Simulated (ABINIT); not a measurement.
# ZrO2 (Fm-3m) in ABINIT: a series of runs

One crystal, ZrO2, is run at these levels: PBE, AM05; tasks: band structure.

Everything below comes from runs of ABINIT 10.8.3 (patched build). Logs are shortened: lines on timing, memory, paths and dates and some standing lists are left out, and cuts for length are marked. The log counts tension as positive stress, the text compression.

## (1) The structure

Symmetry: Fm-3m, No. 225, cubic system. Conventional cell: a = 5.090 Å, b = 5.090 Å, c = 5.090 Å, α = 90.00°, β = 90.00°, γ = 90.00°. Zr (site symmetry m-3m) has 8 O at 2.20 Å as nearest neighbours. O (site symmetry -43m) is surrounded by 4 Zr at 2.20 Å.

Measurements of this composition are mostly on another form, of space group No. 14.

## (2) Band structure, PBE

run.abi

```
# Datasets: ground state, then fixed potential
ndtset 2

# Pseudopotentials
pp_dirpath "./"
pseudos "Zr.upf, O.upf"

# Structure
acell 3*1.0 Angstrom
rprim
     0.0000000000     2.5450727058     2.5450727058
     2.5450727058     0.0000000000     2.5450727058
     2.5450727058     2.5450727058     0.0000000000
ntypat 2
znucl 40 8
natom 3
typat 1 2 2
xred
     0.0000000000     0.0000000000     0.0000000000
     0.7500000000     0.7500000000     0.7500000000
     0.2500000000     0.2500000000     0.2500000000

# Plane-wave basis
ecut 42.0

# Exchange and correlation
ixc 11

# Bands and occupations
occopt 3
tsmear 0.00183747

# SCF cycle
nstep 100

# Output
iomode 3
prtwf 0
prteig 0
prtebands 0
enunit 1
prtden1 1
prtvha1 1
prtvclmb1 1
prtpot1 1
prtelf1 1

# Dataset 1
kptopt1 1
ngkpt1 9 9 9
nshiftk1 1
shiftk1 0.0 0.0 0.0
nband1 16
tolvrs1 1.0e-10

# Dataset 2: bands along G-X-W-K-G-L-U-W-L-K
iscf2 -2
getden2 1
nband2 20
nbdbuf2 2
tolwfr2 1.0e-12
kptopt2 -9
ndivsm2 6
prteig2 1
kptbounds2
     0.0000000000     0.0000000000     0.0000000000
     0.5000000000     0.0000000000     0.5000000000
     0.5000000000     0.2500000000     0.7500000000
     0.3750000000     0.3750000000     0.7500000000
     0.0000000000     0.0000000000     0.0000000000
     0.5000000000     0.5000000000     0.5000000000
     0.6250000000     0.2500000000     0.6250000000
     0.5000000000     0.2500000000     0.7500000000
     0.5000000000     0.5000000000     0.5000000000
     0.3750000000     0.3750000000     0.7500000000
```

Potentials or basis: PseudoDojo NC SR PBE v0.5 standard.

Command:

```console
$ abinit run.abi > log 2>&1
```

run.abo:

```text
.Version 10.8.3 of ABINIT
 DATASET    1 : space group Fm -3 m (#225); Bravais cF (face-center cubic)
================================================================================
 Values of the parameters that define the memory need for DATASET  1.
     intxc =       0    ionmov =       0      iscf =       7    lmnmax =       6
     lnmax =       6     mgfft =      40  mpssoang =       3    mqgrid =    3001
     natom =       3  nloc_mem =       1    nspden =       1   nspinor =       1
    nsppol =       1      nsym =      48    n1xccc =    2501    ntypat =       2
    occopt =       3   xclevel =       2
       mpw =        2906          nfft =       64000          nkpt =          35
================================================================================
================================================================================

 DATASET    2 : space group Fm -3 m (#225); Bravais cF (face-center cubic)
================================================================================
 Values of the parameters that define the memory need for DATASET  2.
     intxc =       0    ionmov =       0      iscf =      -2    lmnmax =       6
     lnmax =       6     mgfft =      40  mpssoang =       3    mqgrid =    3001
     natom =       3  nloc_mem =       1    nspden =       1   nspinor =       1
    nsppol =       1      nsym =      48    n1xccc =    2501    ntypat =       2
    occopt =       3   xclevel =       2
       mpw =        2906          nfft =       64000          nkpt =         103
================================================================================
================================================================================

--------------------------------------------------------------------------------
------------- Echo of variables that govern the present computation ------------
--------------------------------------------------------------------------------
 -outvars: echo values of preprocessed input variables --------
            acell      1.8897261259E+00  1.8897261259E+00  1.8897261259E+00 Bohr
              amu      9.12240000E+01  1.59994000E+01
             ecut      4.20000000E+01 Hartree
           enunit           1
           getden1          0
           getden2          1
             iscf1          7
             iscf2         -2
                       outvar_i_n : Printing only first  50 k-points.
              ixc          11
           jdtset        1    2
                       outvar_i_n : Printing only first  50 k-points.
           kptopt1          1
           kptopt2         -9
         kptrlatt        9    0    0      0    9    0      0    0    9
          kptrlen1     6.12148188E+01
          kptrlen2     3.00000000E+01
            natom           3
            nband1         16
            nband2         20
           nbdbuf1          0
           nbdbuf2          2
           ndtset           2
           ndivsm1          0
           ndivsm2          6
            ngfft          40      40      40
             nkpt1         35
             nkpt2        103
            nstep         100
             nsym          48
           ntypat           2
           occopt           3
        prtebands           0
           prteig1          0
           prteig2          1
           prtelf1          1
           prtelf2          0
           prtpot1          1
           prtpot2          0
         prtvclmb1          1
         prtvclmb2          0
           prtvha1          1
           prtvha2          0
            prtwf           0
            rprim      0.0000000000E+00  2.5450727058E+00  2.5450727058E+00
                       2.5450727058E+00  0.0000000000E+00  2.5450727058E+00
                       2.5450727058E+00  2.5450727058E+00  0.0000000000E+00
           shiftk1     0.00000000E+00  0.00000000E+00  0.00000000E+00
           shiftk2     5.00000000E-01  5.00000000E-01  5.00000000E-01
          spgroup         225
           tolvrs1     1.00000000E-10
           tolvrs2     0.00000000E+00
           tolwfr1     0.00000000E+00
           tolwfr2     1.00000000E-12
           tsmear      1.83747000E-03 Hartree
            typat      1  2  2
[... 234 lines left out ...]
  1.1710E-01  1.1710E-01  1.1710E-01  2.8936E-01  2.8936E-01  2.8936E-01
  4.3257E-01  4.3257E-01  5.5183E-01  6.5257E-01  6.5257E-01  6.5257E-01
  8.3934E-01  8.3934E-01
 Non-SCF case, kpt    2 (  0.02941  0.00000  0.02941), residuals and eigenvalues=
  5.96E-13  7.97E-13  9.52E-13  4.74E-13  8.51E-13  1.41E-13  8.07E-13  1.48E-13
  3.67E-13  2.02E-13  1.91E-13  1.54E-13  6.74E-13  4.65E-13  2.14E-13  6.35E-13
  4.01E-13  5.42E-13  5.33E-05  6.32E-13
 -1.4584E+00 -6.4362E-01 -6.4341E-01 -6.4341E-01 -3.5687E-01 -2.6354E-01
  1.1748E-01  1.1748E-01  1.1840E-01  2.8633E-01  2.8947E-01  2.8947E-01
[... 796 lines left out ...]
  3.47E-13  1.71E-13  3.66E-13  2.94E-13  2.59E-13  6.27E-13  2.58E-13  7.46E-13
  3.70E-13  2.31E-13  3.06E-09  1.52E-07
 -1.4562E+00 -6.6395E-01 -6.5695E-01 -6.4823E-01 -3.0133E-01 -2.8701E-01
  1.1869E-01  1.7498E-01  1.9504E-01  2.2520E-01  2.6600E-01  2.9219E-01
  4.5704E-01  4.8285E-01  5.3828E-01  5.5521E-01  5.8844E-01  7.4732E-01
  8.5931E-01  8.8951E-01
 Non-SCF case, kpt  103 (  0.37500  0.37500  0.75000), residuals and eigenvalues=
  3.26E-13  5.62E-13  8.46E-13  4.79E-13  8.78E-14  5.89E-14  5.50E-13  7.89E-13
  2.56E-13  7.41E-13  4.30E-13  7.20E-13  3.20E-13  5.52E-13  5.86E-13  4.05E-13
  9.04E-13  8.71E-13  9.21E-10  7.87E-08
 -1.4562E+00 -6.6485E-01 -6.5624E-01 -6.4849E-01 -3.0173E-01 -2.8603E-01
  1.1425E-01  1.7656E-01  1.9626E-01  2.2782E-01  2.6432E-01  2.9671E-01
  4.5711E-01  4.8345E-01  5.3576E-01  5.5543E-01  5.8606E-01  7.5685E-01
  8.5398E-01  8.8891E-01

--- !ResultsGS
iteration_state: {dtset: 2, }
comment   : Summary of ground state results
lattice_vectors:
- [  0.0000000,   4.8094904,   4.8094904, ]
- [  4.8094904,   0.0000000,   4.8094904, ]
- [  4.8094904,   4.8094904,   0.0000000, ]
lattice_lengths: [   6.80165,    6.80165,    6.80165, ]
lattice_angles: [ 60.000,  60.000,  60.000, ] # degrees, (23, 13, 12)
lattice_volume:   2.2249855E+02
convergence: {deltae:  0.000E+00, res2:  0.000E+00, residm:  9.981E-13, diffor:  0.000E+00, }
etotal    :  -8.39066424E+01
entropy   :   0.00000000E+00
fermie    :   3.60625381E-01
cartesian_stress_tensor: null
pressure_GPa: null
xred      :
- [  0.0000E+00,   0.0000E+00,   0.0000E+00, Zr]
- [  7.5000E-01,   7.5000E-01,   7.5000E-01,  O]
- [  2.5000E-01,   2.5000E-01,   2.5000E-01,  O]
cartesian_forces: null
force_length_stats: {min: null, max: null, mean: null, }
...

 Integrated electronic density in atomic spheres:
 ------------------------------------------------
 Atom  Sphere_radius  Integrated_density
    1        2.00000          8.23766916
    2        2.00000          6.34185526
    3        2.00000          6.34185526
================================================================================

 ----iterations are completed or convergence reached----

 Mean square residual over all n,k,spin=   45.792E-14; max=  99.813E-14
 reduced coordinates (array xred) for    3 atoms
       0.000000000000      0.000000000000      0.000000000000
       0.750000000000      0.750000000000      0.750000000000
       0.250000000000      0.250000000000      0.250000000000

 cartesian coordinates (angstrom) at end:
    1      0.00000000000000     0.00000000000000     0.00000000000000
    2      3.81760905870000     3.81760905870000     3.81760905870000
    3      1.27253635290000     1.27253635290000     1.27253635290000
 length scales=  1.889726125908  1.889726125908  1.889726125908 bohr
              =  1.000000000000  1.000000000000  1.000000000000 angstroms
 Eigenvalues (   eV  ) for nkpt= 103  k points:
 kpt#   1, nband= 20, wtk=  1.00000, kpt=  0.0000  0.0000  0.0000 (reduced coord)
 -39.68516  -17.50659  -17.50659  -17.50659   -9.72814   -7.15847    3.18655    3.18655
   3.18655    7.87400    7.87400    7.87400   11.77084   11.77084   15.01598   17.75720
  17.75720   17.75720   22.83965   22.83965
 kpt#   2, nband= 20, wtk=  1.00000, kpt=  0.0294  0.0000  0.0294 (reduced coord)
 -39.68464  -17.51391  -17.50808  -17.50808   -9.71105   -7.17134    3.19680    3.19680
   3.22195    7.79155    7.87674    7.87674   11.78058   11.81000   15.05951   17.72251
  17.72251   17.74087   22.82379   22.87516
 kpt#   3, nband= 20, wtk=  1.00000, kpt=  0.0588  0.0000  0.0588 (reduced coord)
 -39.68308  -17.53550  -17.51252  -17.51252   -9.66036   -7.20915    3.22752    3.22752
   3.32716    7.56003    7.88432    7.88432   11.80961   11.91437   15.18550   17.62268
  17.62268   17.69173   22.74949   22.97788
 kpt#   4, nband= 20, wtk=  1.00000, kpt=  0.0882  0.0000  0.0882 (reduced coord)
 -39.68054  -17.57021  -17.51975  -17.51975   -9.57776   -7.26964    3.27865    3.27865
   3.49930    7.21608    7.89480    7.89480   11.85737   12.05519   15.38108   17.46894
  17.46894   17.60919   22.66702   23.13776
 kpt#   5, nband= 20, wtk=  1.00000, kpt=  0.1176  0.0000  0.1176 (reduced coord)
[... 381 lines left out ...]
   5.00120    6.24169    7.25155    7.53390   12.44695   13.00425   14.62025   15.42585
  16.21588   19.59148   23.17743   25.03092
 kpt# 101, nband= 20, wtk=  1.00000, kpt=  0.4000  0.4000  0.7000 (reduced coord)
 -39.62675  -18.05676  -17.87288  -17.63094   -8.21601   -7.82179    3.37808    4.74285
   5.17829    6.15649    7.26716    7.75829   12.44054   13.08726   14.65769   15.22108
  16.10300   19.98334   23.33890   24.52325
 kpt# 102, nband= 20, wtk=  1.00000, kpt=  0.3875  0.3875  0.7250 (reduced coord)
 -39.62539  -18.06701  -17.87651  -17.63936   -8.19966   -7.80989    3.22980    4.76139
   5.30734    6.12798    7.23817    7.95079   12.43673   13.13898   14.64747   15.10808
  16.01221   20.33566   23.38296   24.20483
 kpt# 103, nband= 20, wtk=  1.00000, kpt=  0.3750  0.3750  0.7500 (reduced coord)
 -39.62457  -18.09135  -17.85726  -17.64635   -8.21047   -7.78334    3.10877    4.80432
   5.34064    6.19919    7.19240    8.07392   12.43871   13.15546   14.57886   15.11395
  15.94749   20.59501   23.23785   24.18850

== END DATASET(S) ==============================================================
================================================================================

 -outvars: echo values of variables after computation  --------
            acell      1.8897261259E+00  1.8897261259E+00  1.8897261259E+00 Bohr
           etotal1    -8.3906642400E+01
            fcart1    -0.0000000000E+00 -0.0000000000E+00 -0.0000000000E+00
                      -6.7183298218E-28 -2.2394432739E-28  2.2394432739E-28
                       6.7183298218E-28  2.2394432739E-28 -2.2394432739E-28
            rprim      0.0000000000E+00  2.5450727058E+00  2.5450727058E+00
                       2.5450727058E+00  0.0000000000E+00  2.5450727058E+00
                       2.5450727058E+00  2.5450727058E+00  0.0000000000E+00
           strten1    -1.1068072674E-04 -1.1068072674E-04 -1.1068072674E-04
                       0.0000000000E+00  0.0000000000E+00  0.0000000000E+00
           xangst      0.0000000000E+00  0.0000000000E+00  0.0000000000E+00
                       3.8176090587E+00  3.8176090587E+00  3.8176090587E+00
                       1.2725363529E+00  1.2725363529E+00  1.2725363529E+00
             xred      0.0000000000E+00  0.0000000000E+00  0.0000000000E+00
                       7.5000000000E-01  7.5000000000E-01  7.5000000000E-01
                       2.5000000000E-01  2.5000000000E-01  2.5000000000E-01
 Calculation completed.
```

It took 2.6 min on 1 thread of Arm Neoverse V1, shared host; peak memory 0.16 GiB.

Results:

```yaml
Free_energy: -2283.2161 eV
Pressure: 3.3 GPa
Band_gap_on_the_k_mesh: 3.42 eV, indirect (least direct gap 3.90 eV)
Band_gap_along_the_path: 3.37 eV, indirect (least direct gap 3.80 eV)
Valence_electrons_inside_the_program's_atomic_spheres: Zr 8.24; O 6.34
```

Levels at the corners of the path, in eV from the valence-band top:
| point | band 9 | band 10 | band 11 | band 12 | band 13 | band 14 | band 15 | band 16 |
| --- | --- | --- | --- | --- | --- | --- | --- | --- |
| Γ | -5.22 | -0.53 | -0.53 | -0.53 | 3.37 | 3.37 | 6.61 | 9.35 |
| X | -3.14 | -1.51 | -1.51 | 0.00 | 3.80 | 4.75 | 5.85 | 7.28 |
| W | -2.37 | -2.37 | -1.38 | -0.20 | 4.45 | 4.59 | 6.30 | 6.30 |
| K | -3.06 | -2.21 | -1.21 | -0.33 | 4.03 | 4.75 | 6.17 | 6.71 |
| Γ | -5.22 | -0.53 | -0.53 | -0.53 | 3.37 | 3.37 | 6.61 | 9.35 |
| L | -2.52 | -2.47 | -1.64 | -1.64 | 4.00 | 4.00 | 6.10 | 8.45 |
| U | -3.06 | -2.21 | -1.21 | -0.33 | 4.03 | 4.75 | 6.17 | 6.71 |
| W | -2.37 | -2.37 | -1.38 | -0.20 | 4.45 | 4.59 | 6.30 | 6.30 |
| L | -2.52 | -2.47 | -1.64 | -1.64 | 4.00 | 4.00 | 6.10 | 8.45 |
| K | -3.06 | -2.21 | -1.21 | -0.33 | 4.03 | 4.75 | 6.17 | 6.71 |

As with any semilocal functional, this PBE gap is likely too small.

## (3) Band structure, AM05

run.abi, as its differences from that of step 2:

```diff
@@ -5,10 +5,10 @@
 pp_dirpath "./"
-pseudos "Zr.upf, O.upf"
+pseudos "Zr.GGA_PBE-JTH.xml, O.GGA_PBE-JTH.xml"
 
 # Structure
-acell 3*1.0 Angstrom
+acell 3.5992763378 3.5992763378 3.5992763378 Angstrom
 rprim
-     0.0000000000     2.5450727058     2.5450727058
-     2.5450727058     0.0000000000     2.5450727058
-     2.5450727058     2.5450727058     0.0000000000
+     0.0000000000     0.7071067812     0.7071067812
+     0.7071067812     0.0000000000     0.7071067812
+     0.7071067812     0.7071067812     0.0000000000
 ntypat 2
@@ -23,6 +23,7 @@
 # Plane-wave basis
-ecut 42.0
+ecut 23.0
+pawecutdg 45.0
 
 # Exchange and correlation
-ixc 11
+ixc -120135
 
@@ -30,3 +31,3 @@
 occopt 3
-tsmear 0.00183747
+tsmear 0.05 eV
 
@@ -45,3 +46,2 @@
 prtpot1 1
-prtelf1 1
 
@@ -53,3 +53,3 @@
 nband1 16
-tolvrs1 1.0e-10
+tolvrs1 1.0e-9
 
@@ -64,2 +64,3 @@
 prteig2 1
+prtvol2 -3
 kptbounds2
```

Potentials or basis: JTH PAW PBE v2.0.

Command:

```console
$ abinit run.abi > log 2>&1
```

It took 67 s on 1 thread of Arm Neoverse V1, shared host; peak memory 0.14 GiB.

It converged, with:

```yaml
Free_energy: -2172.3282 eV
Pressure: -4.2 GPa
Band_gap_on_the_k_mesh: 3.34 eV, indirect (least direct gap 3.83 eV)
Band_gap_along_the_path: 3.29 eV, indirect (least direct gap 3.74 eV)
Valence_electrons_inside_the_program's_atomic_spheres: Zr 8.86; O 4.61
```

Levels at the corners of the path, in eV from the valence-band top:
```csv
point,band 8,band 9,band 10,band 11,band 12,band 13,band 14,band 15,band 16,band 17
Γ,-5.28,-5.28,-0.54,-0.54,-0.54,3.29,3.29,6.54,9.38,9.38
X,-3.18,-3.18,-1.53,-1.53,0.00,3.74,4.70,5.82,7.26,7.26
W,-4.71,-2.40,-2.40,-1.39,-0.20,4.41,4.54,6.27,6.27,7.41
K,-3.65,-3.10,-2.23,-1.22,-0.34,3.98,4.71,6.15,6.69,7.53
Γ,-5.28,-5.28,-0.54,-0.54,-0.54,3.29,3.29,6.54,9.38,9.38
L,-4.26,-2.55,-2.50,-1.66,-1.66,3.95,3.95,6.08,8.46,8.46
U,-3.65,-3.10,-2.23,-1.22,-0.34,3.98,4.71,6.15,6.69,7.53
W,-4.71,-2.40,-2.40,-1.39,-0.20,4.41,4.54,6.27,6.27,7.41
L,-4.26,-2.55,-2.50,-1.66,-1.66,3.95,3.95,6.08,8.46,8.46
K,-3.65,-3.10,-2.23,-1.22,-0.34,3.98,4.71,6.15,6.69,7.53
```

Caveat: the PAW data sets were made with another functional, which shifts forces and pressure a little.
